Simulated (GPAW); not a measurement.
Runs of GPAW 26.7.0 on HfO2. It takes space group Fm-3m (No. 225, cubic). Conventional cell: a = 5.115 Å, b = 5.115 Å, c = 5.115 Å, α = 90.00°, β = 90.00°, γ = 90.00°. Around Hf (site symmetry m-3m) lie 8 O at 2.21 Å. O (site symmetry -43m) is surrounded by 4 Hf at 2.21 Å. Measurements of this composition are mostly on another form, of space group No. 14.

```csv
task,level,potentials or basis,U,cell,smearing,eigensolver,band path,band points,optimizer,fmax,gap on the mesh (eV),pressure (GPa),relaxed volume (Å³/atom)
band structure,BLYP,"PAW data sets generated in the run's folder for this functional, pw",-,as given,fermi-dirac 0.05 eV,davidson,"GXWKGLUWLK,UX",100,-,-,3.89,2.1,-
band structure,revPBE,"the program's PAW data sets (release 1.2.1) made for this functional, pw",-,as given,fermi-dirac 0.05 eV,-,"GXWKGLUWLK,UX",100,-,-,3.91,1.2,-
relaxation of cell and atoms,revPBE,"the program's PAW data sets (release 1.2.1) made for this functional, pw",-,relaxed,fermi-dirac 0.05 eV,-,-,-,BFGS,0.02 eV/Å,3.89,0.0,11.21
relaxation of cell and atoms,BLYP+D4,"PAW data sets generated in the run's folder for this functional, pw",-,relaxed,fermi-dirac 0.05 eV,davidson,-,-,BFGS,0.02 eV/Å,3.93,0.1,10.96
relaxation of cell and atoms,BLYP,"PAW data sets generated in the run's folder for this functional, pw",-,relaxed,fermi-dirac 0.05 eV,davidson,-,-,BFGS,0.02 eV/Å,3.86,0.0,11.25
relaxation of cell and atoms,revPBE+D4,"the program's PAW data sets (release 1.2.1) made for this functional, pw",-,relaxed to 10 GPa,fermi-dirac 0.05 eV,-,-,-,FIRE,0.05 eV/Å,(b),9.3,-
relaxation of cell and atoms,RPBE,"the program's PAW data sets (release 1.2.1) made for this functional, pw",-,relaxed,fermi-dirac 0.05 eV,-,-,-,BFGS,0.05 eV/Å,(c),0.0,11.28
band structure,r2SCAN,"GPAW PAW data sets (gpaw-data 1.2.1), pw",-,as given,fermi-dirac 0.05 eV,-,"GXWKGLUWLK,UX",100,-,-,4.32,-8.5,-
density of states,r2SCAN+D4+U,"GPAW PAW data sets (gpaw-data 1.2.1), pw",Hf d U = 4 eV,as given,gaussian 0.1 eV,-,-,-,-,-,5.17,(a),-
single point,PBEsol,"PAW data sets generated in the run's folder for this functional, pw",-,as given,gaussian 0.02 eV,-,-,-,-,-,3.70,-10.3,-
relaxation of cell and atoms,BLYP+D3(BJ),"PAW data sets generated in the run's folder for this functional, pw",-,relaxed,fermi-dirac 0.05 eV,davidson,-,-,BFGS,0.02 eV/Å,3.95,0.1,10.88
```

Alike in all rows: no spin polarisation; k mesh 9 × 9 × 9; cutoff (eV) 800.

Task: Estimate the missing entries.

Result: (a) 1.3; (b) 4.04; (c) 3.90.

Caveats: spin-orbit coupling is left out, which moves the levels of the heavy elements; an odd mesh through Γ misses points on the zone boundary, where band edges often lie (some runs); the real-space grid changes only in steps as the cell moves (some runs); the mesh misses the band edges, which the band path finds closer together (some runs); the PAW data sets were made with another functional, which shifts forces and pressure a little (some runs).

A k mesh can miss the band edges, and the runs leave out spin-orbit coupling on Hf.

Runs at the PBE level aren't shown here.

Cost: 11 timed runs behind this (inputs of 3 atoms) took 36 s to 11 min of wall time each (median 78 s), on one thread of Arm Neoverse V1. For example: PBEsol single point, 36 s; BLYP+D3(BJ) cell relaxation, 74 s; revPBE cell relaxation, 76 s; RPBE cell relaxation, 78 s; BLYP+D4 cell relaxation, 2.5 min; revPBE+D4 cell relaxation, 11 min. The times give a sense of scale, and aren't a controlled comparison. The hosts were shared with other jobs, which can slow a run.
